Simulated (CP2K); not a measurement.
# ThTi2O6 (C2/m) in CP2K: notebook, part 2 of 2

CP2K 2026.2. The steps go on from the part before.

## 3. Band structure, TB-mBJ

thti2o6_bands.inp reads:

```
&GLOBAL
  PROJECT thti2o6_bands
  RUN_TYPE ENERGY
  PRINT_LEVEL LOW
&END GLOBAL
&FORCE_EVAL
  METHOD QS
  &DFT
    BASIS_SET_FILE_NAME BASIS_MOLOPT_PSI
    BASIS_SET_FILE_NAME BASIS_MOLOPT_UZH
    POTENTIAL_FILE_NAME GTH_POTENTIALS
    &MGRID
      CUTOFF 850
      REL_CUTOFF 60
      NGRIDS 4
    &END MGRID
    &QS
      METHOD GPW
      EPS_DEFAULT 1.0E-10
    &END QS
    &KPOINTS
      SCHEME MONKHORST-PACK 8 8 5
      GAMMA_CENTERED T
      SYMMETRY T
      SYMMETRY_BACKEND SPGLIB
    &END KPOINTS
    &SCF
      SCF_GUESS ATOMIC
      EPS_SCF 1.0E-6
      MAX_SCF 100
      ADDED_MOS 35
      CHOLESKY OFF
      EPS_EIGVAL 1.0E-7
      &DIAGONALIZATION ON
        ALGORITHM STANDARD
      &END DIAGONALIZATION
      &MIXING ON
        METHOD BROYDEN_MIXING
        ALPHA 0.4
        BETA 1.5
        NBUFFER 8
      &END MIXING
      &SMEAR ON
        METHOD FERMI_DIRAC
        ELECTRONIC_TEMPERATURE [K] 300.557
      &END SMEAR
    &END SCF
    &XC
      &XC_FUNCTIONAL
        &MGGA_X_TB09
        &END MGGA_X_TB09
        &LDA_C_PW
        &END LDA_C_PW
      &END XC_FUNCTIONAL
    &END XC
    &PRINT
      &KPOINTS ON
      &END KPOINTS
      &MULLIKEN ON
      &END MULLIKEN
      &MO ON
        ENERGIES T
        OCCUPATION_NUMBERS T
        &EACH
          QS_SCF 0
        &END EACH
        ADD_LAST NUMERIC
      &END MO
      &BAND_STRUCTURE
        FILE_NAME bands.bs
        ADDED_MOS 4
        &KPOINT_SET
          UNITS B_VECTOR
          NPOINTS 8
          SPECIAL_POINT X 0.00000000 0.50000000 0.00000000
          SPECIAL_POINT GAMMA 0.00000000 0.00000000 0.00000000
          SPECIAL_POINT Y 0.00000000 0.00000000 -0.50000000
        &END KPOINT_SET
        &KPOINT_SET
          UNITS B_VECTOR
          NPOINTS 8
          SPECIAL_POINT L 0.00000000 0.50000000 -0.50000000
          SPECIAL_POINT GAMMA 0.00000000 0.00000000 0.00000000
          SPECIAL_POINT Z -0.50000000 -0.50000000 0.50000000
        &END KPOINT_SET
        &KPOINT_SET
          UNITS B_VECTOR
          NPOINTS 8
          SPECIAL_POINT N -0.50000000 0.00000000 0.50000000
          SPECIAL_POINT GAMMA 0.00000000 0.00000000 0.00000000
          SPECIAL_POINT M -0.50000000 -0.50000000 0.00000000
        &END KPOINT_SET
        &KPOINT_SET
          UNITS B_VECTOR
          NPOINTS 8
          SPECIAL_POINT R -0.50000000 0.00000000 0.00000000
          SPECIAL_POINT GAMMA 0.00000000 0.00000000 0.00000000
        &END KPOINT_SET
      &END BAND_STRUCTURE
    &END PRINT
  &END DFT
  &SUBSYS
    &CELL
      A 5.2700725801 0.0000000000 0.0000000000
      B 3.8827125602 3.5634545283 0.0000000000
      C -3.1626800389 -1.2313264578 6.1633258981
      PERIODIC XYZ
    &END CELL
    &COORD
      Th  0.0000000000 0.0000000000 0.0000000000
      Ti  -0.2858070086 -0.1112732642 3.7318938313
      Ti  6.2759121100 2.4434013347 2.4314320668
      O   0.3193004734 0.1243132774 5.4422167680
      O   5.6708046280 2.2078147931 0.7211091301
      O   -1.9316260930 -0.7520401323 4.2280415661
      O   7.9217311944 3.0841682028 1.9352843320
      O   4.5624366256 1.7762937952 3.6301989540
      O   1.4276684758 0.5558342753 2.5331269441
    &END COORD
    &KIND Th
      BASIS_SET DZVP-MOLOPT-SR-GTH-q12
      POTENTIAL GTH-PBE-q12
    &END KIND
    &KIND Ti
      BASIS_SET DZVP-MOLOPT-PBE-GTH-q12
      POTENTIAL GTH-PBE-q12
      POTENTIAL_FILE_NAME POTENTIAL_UZH
    &END KIND
    &KIND O
      BASIS_SET DZVP-MOLOPT-PBE-GTH-q6
      POTENTIAL GTH-PBE-q6
      POTENTIAL_FILE_NAME POTENTIAL_UZH
    &END KIND
    &PRINT
      &ATOMIC_COORDINATES ON
      &END ATOMIC_COORDINATES
      &CELL ON
      &END CELL
    &END PRINT
  &END SUBSYS
  &PRINT
    &FORCES ON
    &END FORCES
  &END PRINT
&END FORCE_EVAL
```

Potentials or basis: GTH_POTENTIALS Th GTH-PBE-q12; POTENTIAL_UZH Ti GTH-PBE-q12, O GTH-PBE-q6; DZVP-MOLOPT-SR-GTH, DZVP-MOLOPT-PBE-GTH basis.

Started as:

```console
$ OMP_NUM_THREADS=1 mpirun -n 4 cp2k.psmp -i thti2o6_bands.inp -o thti2o6_bands.out
```

thti2o6_bands.out:

```text

 CP2K| version string:                                       CP2K version 2026.2
 CP2K| Input file name                                         thti2o6_bands.inp

 GLOBAL| Force Environment number                                              1
 GLOBAL| Basis set file name                                    BASIS_MOLOPT_PSI
 GLOBAL| Potential file name                                      GTH_POTENTIALS
 GLOBAL| MM Potential file name                                     MM_POTENTIAL
 GLOBAL| Coordinate file name                                      __STD_INPUT__
 GLOBAL| Method name                                                        CP2K
 GLOBAL| Project name                                              thti2o6_bands
 GLOBAL| Run type                                                         ENERGY
 GLOBAL| FFT library                                                       FFTW3
 GLOBAL| Diagonalization library                                       ScaLAPACK
 GLOBAL| Cholesky decomposition library                                ScaLAPACK
 GLOBAL| DGEMM library                                                      BLAS
 GLOBAL| Direct generalized diagonalization requested                          F
[... 1341 lines left out ...]

 KPOINTS| Band Structure Calculation
 KPOINTS| Number of k-point sets                                               4
 KPOINTS| Number of added MOs/bands                                            4
 KPOINTS| Number of k-points in set    1                                      17
 KPOINTS| In units of b-vector [2pi/Bohr]
 KPOINTS| Special point     1           X     0.000000     0.500000     0.000000
 KPOINTS| Special point     2       GAMMA     0.000000     0.000000     0.000000
 KPOINTS| Special point     3           Y     0.000000     0.000000    -0.500000
 KPOINTS| Number of k-points in set    2                                      17
 KPOINTS| In units of b-vector [2pi/Bohr]
 KPOINTS| Special point     1           L     0.000000     0.500000    -0.500000
 KPOINTS| Special point     2       GAMMA     0.000000     0.000000     0.000000
 KPOINTS| Special point     3           Z    -0.500000    -0.500000     0.500000
 KPOINTS| Number of k-points in set    3                                      17
 KPOINTS| In units of b-vector [2pi/Bohr]
 KPOINTS| Special point     1           N    -0.500000     0.000000     0.500000
 KPOINTS| Special point     2       GAMMA     0.000000     0.000000     0.000000
 KPOINTS| Special point     3           M    -0.500000    -0.500000     0.000000
 KPOINTS| Number of k-points in set    4                                       9
 KPOINTS| In units of b-vector [2pi/Bohr]
 KPOINTS| Special point     1           R    -0.500000     0.000000     0.000000
 KPOINTS| Special point     2       GAMMA     0.000000     0.000000     0.000000

 ENERGY| Total FORCE_EVAL ( QS ) energy [hartree]           -212.859620375390392
```

Hardware: 4 MPI ranks of Arm Neoverse N1, shared host.

Results:

```
Band gap on the k mesh  : 3.32 eV, indirect (least direct gap 3.48 eV)
Band gap along the path : 3.29 eV, indirect (least direct gap 3.48 eV)
Mulliken charges        : Th +2.99; Ti +1.29; O -0.97, -0.91, -0.90 e
```

Levels at the corners of the path, in eV from the valence-band top:
| point | band 33 | band 34 | band 35 | band 36 | band 37 | band 38 | band 39 | band 40 |
| --- | --- | --- | --- | --- | --- | --- | --- | --- |
| X | -0.86 | -0.37 | -0.31 | -0.15 | 3.90 | 3.91 | 4.39 | 4.58 |
| Γ | -0.80 | -0.69 | -0.55 | -0.08 | 3.52 | 3.57 | 3.98 | 4.07 |
| Y | -0.96 | -0.73 | -0.58 | -0.35 | 3.35 | 3.77 | 3.97 | 4.15 |
| L | -0.91 | -0.86 | -0.24 | -0.24 | 4.06 | 4.06 | 4.33 | 4.50 |
| Γ | -0.80 | -0.69 | -0.55 | -0.08 | 3.52 | 3.57 | 3.98 | 4.07 |
| Z | -1.08 | -0.85 | -0.52 | -0.51 | 3.33 | 3.44 | 4.11 | 4.14 |
| N | -0.91 | -0.86 | -0.24 | -0.24 | 4.06 | 4.06 | 4.33 | 4.50 |
| Γ | -0.80 | -0.69 | -0.55 | -0.08 | 3.52 | 3.57 | 3.98 | 4.07 |
| M | -0.79 | -0.70 | -0.60 | -0.12 | 3.36 | 3.61 | 3.99 | 4.20 |
| R | -0.86 | -0.37 | -0.31 | -0.15 | 3.90 | 3.91 | 4.39 | 4.58 |
| Γ | -0.80 | -0.69 | -0.55 | -0.08 | 3.52 | 3.57 | 3.98 | 4.07 |

Caveat: Mulliken charges move with the basis; this is a model potential without an energy functional, so only levels have meaning; spin-orbit coupling is left out, which moves the levels of the heavy elements; the basis of atomic orbitals isn't converged, which shifts pressures, moduli and gaps.
